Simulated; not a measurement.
# InBi (P4/nmm): notebook

Runs on InBi. Level: PBEsol. Tasks: band structure.

All numbers are computed with an electronic-structure code; they aren't measurements. Logs are shortened: lines on timing, memory, paths and dates and some standing lists are left out, and cuts for length are marked.

**1. The structure**

Symmetry: P4/nmm, No. 129, tetragonal system. The conventional cell has a = 4.761 Å, b = 4.761 Å, c = 4.840 Å, α = 90.00°, β = 90.00°, γ = 90.00°. Bi (site symmetry 4mm) is surrounded by 4 In at 3.04 Å. In (site symmetry -4m2) is surrounded by 4 Bi at 3.04 Å and 4 In at 3.37 Å.

**2. Band structure, PBEsol, 27.42 Å³/atom**

Input file input.yaml:

```yaml
crystal:
  lattice:
    - [4.760544, 0.0, 0.0]
    - [0.0, 4.760544, 0.0]
    - [0.0, 0.0, 4.8396]
  atoms:
    - { symbol: Bi, position: [0.5, 0.0, 0.6082] }
    - { symbol: Bi, position: [0.0, 0.5, 0.3918] }
    - { symbol: In, position: [0.5, 0.5, 0.0] }
    - { symbol: In, position: [0.0, 0.0, 0.0] }
hamiltonian:
  xc: pbesol
  pseudopotentials: { kind: paw }
kpoints:
  mp_grid: { grid: [5, 5, 5] }
  band_path:
    path:
      - [[0.0, 0.0, 0.0], [0.0, 0.5, 0.0], [0.5, 0.5, 0.0], [0.0, 0.0, 0.0], [0.0, 0.0, 0.5], [0.0, 0.5, 0.5], [0.5, 0.5, 0.5], [0.0, 0.0, 0.5]]
      - [[0.0, 0.5, 0.0], [0.0, 0.5, 0.5]]
      - [[0.5, 0.5, 0.0], [0.5, 0.5, 0.5]]
    npoints: 14
scf:
  occupations: { method: fermi_dirac, width: 0.05 }
  n_extra_bands: 10
output:
  forces: true
  stress: true
  eigenvalues: true
  fatbands: true
```

Potentials or basis: built-in PAW.

Launch:

```sh
dft run input.yaml --threads 2 --pin off --max-ram 5632MiB --backend cpu --events-out ev --progress --plain --runs-dir out
```

The program printed:

```text
Warning: RAYON_NUM_THREADS=2 ignored (pool sized by the plan → 2); use --threads N
scf.n_extra_bands = 10 over 28 filled bands (N_el = 56.0): the run solves 38 bands
Engine: dft, aarch64-unknown-linux-gnu
Pseudopotentials: kind: paw
Pseudopotential: Bi, paw, valence charge 15, recommended cutoff 420 eV (normal), Bi.paw
Pseudopotential: In, paw, valence charge 13, recommended cutoff 420 eV (normal), In.paw
Functional definition: PBEsol
  exchange = pbesol_x
  correlation = pbesol_c
Crystal: 4 atoms, lattice volume = 109.679 Å³
Basis set: ecut = 420 eV, 2113 PW (Γ), exchange–correlation on 64×64×72 points (8 copies of the dense FFT grid, shifted against one another)
Bands: 38, of which v1, the nominal top of the filled ones, is band 28 counted from 1 (27 counted from 0)
Symmetry: 16 space group operations
Space group: P4/nmm (ITA 129), of the structure as read, at distance tolerance 4.8e-5 Å
k-points: 18 of 125
Non-local potential: Bi, projectors of the file, l = 0: 2, l = 1: 2, l = 2: 2, l = 3: 2
Non-local potential: In, projectors of the file, l = 0: 2, l = 1: 2, l = 2: 2, l = 3: 2
PAW form: soft (Blöchl's): semilocal exchange-correlation on the pseudo side does not see the compensation charge
PAW frozen core: Bi, regenerated for the run's functional, and the local potential with it (the file was generated under x = pbe(κ = 0.804, μ = 0.2195149727645171), c = pbe(β = 0.06672455060314922))
PAW frozen core: In, regenerated for the run's functional, and the local potential with it (the file was generated under x = pbe(κ = 0.804, μ = 0.2195149727645171), c = pbe(β = 0.06672455060314922))
PAW one-centre angular grid: Bi, 590 points (default); XC on 64 Gauss nodes
PAW one-centre angular grid: In, 590 points (default); XC on 64 Gauss nodes
Initial density: superposition of atomic densities (neutral atoms: chi_scale 0, normalization atom), corrected by the library's trained network
Initial wavefunctions: pseudopotential atomic-orbital guess
Functional: x = pbesol(κ = 0.804, μ = 0.12345679012345678), c = pbesol(β = 0.046)
SCF iter   1: F=—  HF=-35534.863939 eV  |F-HF|=—  |Δ(HF+E_count)|=         —  Δρ=2.72e-3  dr2=5.83e-3  ethr=1.77e-3  ⟨swp⟩=7.2  Hψ=3228  notcnv=0  defer=15
preconditioner: auto → Resta (q_TF=auto, 2.439 Å⁻¹)  ε∞=2.9  [insulator: Δε(μ)=0.192 eV  Ē_g=19.331 eV  σ=0.050 eV  W_gap=0.65  n_scr=26 (ndim 8)  ℏωp=26.5 eV  f_vac=0.000  D(μ)=0.81/eV (n_scr^D=0)  ε∞_Penn≈2.9]
SCF iter   2: F=—  HF=-35534.861065 eV  |F-HF|=—  |Δ(HF+E_count)|=   2.87e-3  Δρ=1.02e-3  dr2=7.40e-4  ethr=1.04e-5  ⟨swp⟩=2.1  Hψ=1183  notcnv=0  defer=45
SCF iter   3: F=—  HF=-35534.860968 eV  |F-HF|=—  |Δ(HF+E_count)|=   9.69e-5  Δρ=2.31e-4  dr2=5.43e-5  ethr=1.32e-6  ⟨swp⟩=2.1  Hψ=1083  notcnv=0  defer=45
SCF iter   4: F=—  HF=-35534.860971 eV  |F-HF|=—  |Δ(HF+E_count)|=   3.80e-6  Δρ=7.39e-5  dr2=6.73e-6  ethr=9.70e-8  ⟨swp⟩=1.9  Hψ=685  notcnv=0  defer=45
SCF iter   5: F=—  HF=-35534.860972 eV  |F-HF|=—  |Δ(HF+E_count)|=   3.71e-7  Δρ=1.31e-5  dr2=1.79e-7  ethr=1.20e-8  ⟨swp⟩=2.0  Hψ=704  notcnv=0  defer=45
SCF iter   6: F=-35534.860972 eV  HF=-35534.860972 eV  |F-HF|=5.89e-10  |Δ(HF+E_count)|=   2.30e-8  Δρ=1.71e-6  dr2=2.64e-9  ethr=1.79e-10  ⟨swp⟩=10.3  Hψ=3477  notcnv=0
SCF 1 converged in 6 iterations: F = -35534.860972 eV  dr2 = 2.64e-9
NSCF: frozen V_eff on 129 k-points
SCF converged after 6 iterations
Free energy (F): -35534.860972 eV
Harris-Foulkes:  -35534.860972 eV  (|F-HF|=5.89e-10)
Internal energy: -35534.854726 eV  (E = F + TS)
E sigma→0 (E₀):  -35534.857849 eV
Entropy (-TS):   -0.006246 eV (-1.561 meV/atom)
Fermi energy:    11.333785 eV
--- Per-component energies (eV) ---
  E_band       = -183.978862
  E_kinetic    = 1093.964013
  E_local      = -4946.827363  (includes V_loc(G=0)·N_el)
  E_nonlocal   = 1858.044917
  E_hartree    = 1737.841869
  E_xc         = -731.172721
  E_vxc        = -492.547574  (∫ρ·V_xc dr)
  E_paw        = -29182.323731  (= ΣΔE_a)
  E_vpaw       = -1172.296900  (= ΣTr[D̂ρ^β])
  E_aug_tail   = -0.000876  (compensation charges beyond the density's cutoff)
  E_ewald      = -5365.032143
  E_core_change = 0.651309  (= ΣΔE_core)
  E_smearing   = -0.006246  (= −TS)
  E_closure    = 0.000000  (closes the sum)
  Σ components = -35534.860972   (vs F -35534.860972, Δ=0.00e0)
--- Forces (eV/Å), atoms counted from 1 ---
  atom   1  Bi     0.00000000     0.00000000    -0.33382092
  atom   2  Bi     0.00000000     0.00000000     0.33382092
  atom   3  In     0.00000000     0.00000000     0.00000000
  atom   4  In     0.00000000     0.00000000     0.00000000
  max |Σ_I F_I| component: 5.90e-17 eV/Å
--- Stress (GPa, compression-positive) ---
        4.564308       0.000000       0.000000
        0.000000       4.564308       0.000000
        0.000000       0.000000       3.180325
  P = ⅓ Tr σ = 4.1030 GPa (41.030 kbar)
--- Band table (eV; the first three rows and the last of 18) ---
  k-point 0: bands = ["-11.3047", "-11.2782", "-11.2282", "-11.2282", "-11.2264", "-11.2264", "-11.2218", "-11.2000", "-11.1969", "-11.1366", "-3.2428", "-3.2426", "-3.1153", "-3.0822", "-3.0822", "-2.9764", "-2.9764", "-2.9343", "-2.9179", "-2.7878", "-1.3233", "1.8673", "6.5644", "7.7877", "7.7877", "8.9182", "8.9597", "12.2783", "12.7539", "12.7539", "14.4649", "14.4649", "14.9234", "15.2579", "17.6499", "17.6499", "17.7059", "17.8994"]
  k-point 1: bands = ["-11.3041", "-11.2773", "-11.2281", "-11.2281", "-11.2265", "-11.2265", "-11.2201", "-11.1982", "-11.1973", "-11.1371", "-3.2439", "-3.2428", "-3.1090", "-3.0907", "-3.0907", "-2.9792", "-2.9792", "-2.9306", "-2.9180", "-2.7878", "-1.1259", "1.6022", "5.7368", "8.0975", "8.0975", "9.0596", "10.3707", "11.6872", "12.0008", "12.0008", "13.7601", "14.4953", "14.4953", "16.2467", "18.0248", "18.3020", "18.3020", "18.3341"]
  k-point 2: bands = ["-11.3031", "-11.2757", "-11.2277", "-11.2277", "-11.2270", "-11.2270", "-11.2172", "-11.1980", "-11.1953", "-11.1379", "-3.2440", "-3.2432", "-3.1041", "-3.1041", "-3.1008", "-2.9836", "-2.9836", "-2.9246", "-2.9184", "-2.7878", "-0.6610", "0.9831", "5.1053", "8.9546", "8.9546", "9.3555", "10.4744", "10.5090", "10.5090", "12.5597", "13.4221", "15.1632", "15.1632", "16.2104", "17.1713", "17.1713", "18.2485", "18.8326"]
  k-point 17: bands = ["-11.2579", "-11.2548", "-11.2355", "-11.2333", "-11.2325", "-11.2256", "-11.2234", "-11.2127", "-11.1789", "-11.1770", "-3.2149", "-3.2116", "-3.1484", "-3.1165", "-3.0327", "-3.0071", "-2.9761", "-2.9646", "-2.9223", "-2.8945", "0.7147", "0.9482", "5.6072", "6.0278", "6.8945", "7.5001", "7.9401", "8.7797", "14.8417", "15.7958", "16.4850", "16.5555", "17.5232", "18.0345", "18.0387", "18.9012", "20.1215", "20.2917"]
```

Run time: 10 s. Hardware: 2 threads of Arm Neoverse V2, shared host; peak memory 0.5 GiB.

Results:

```yaml
Free_energy: -35534.8610 eV
Pressure: 4.1 GPa
Largest_force: 0.334 eV/Å
Band_gap_on_the_k_mesh: none (metal or under the smearing width)
```

Caveat: spin-orbit coupling is left out, which moves the levels of the heavy elements; the PAW data sets come from PBE, with cores solved anew for the run's functional, which leaves a small shift of forces and pressure.

**3. Band structure, PBEsol, 28.57 Å³/atom**

Edit input.yaml of step 2 so:

```diff
@@ -2,4 +2,4 @@
   lattice:
-    - [4.760544, 0.0, 0.0]
-    - [0.0, 4.760544, 0.0]
+    - [4.859722, 0.0, 0.0]
+    - [0.0, 4.859722, 0.0]
     - [0.0, 0.0, 4.8396]
@@ -28,2 +28,2 @@
   eigenvalues: true
-  fatbands: true
+  fatbands: false
```

Potentials or basis: built-in PAW.

Launch:

```sh
dft run input.yaml --threads 2 --pin off --max-ram 5632MiB --backend cpu --events-out ev --progress --plain --runs-dir out
```

It took 7.5 s on 2 threads of Arm Neoverse V2, shared host; peak memory 0.51 GiB.

It converged, with:

```
Free energy            : -35534.9474 eV
Pressure               : 1.4 GPa
Largest force          : 0.222 eV/Å
Band gap on the k mesh : none (metal or under the smearing width)
```

Caveat: spin-orbit coupling is left out, which moves the levels of the heavy elements; the PAW data sets come from PBE, with cores solved anew for the run's functional, which leaves a small shift of forces and pressure.
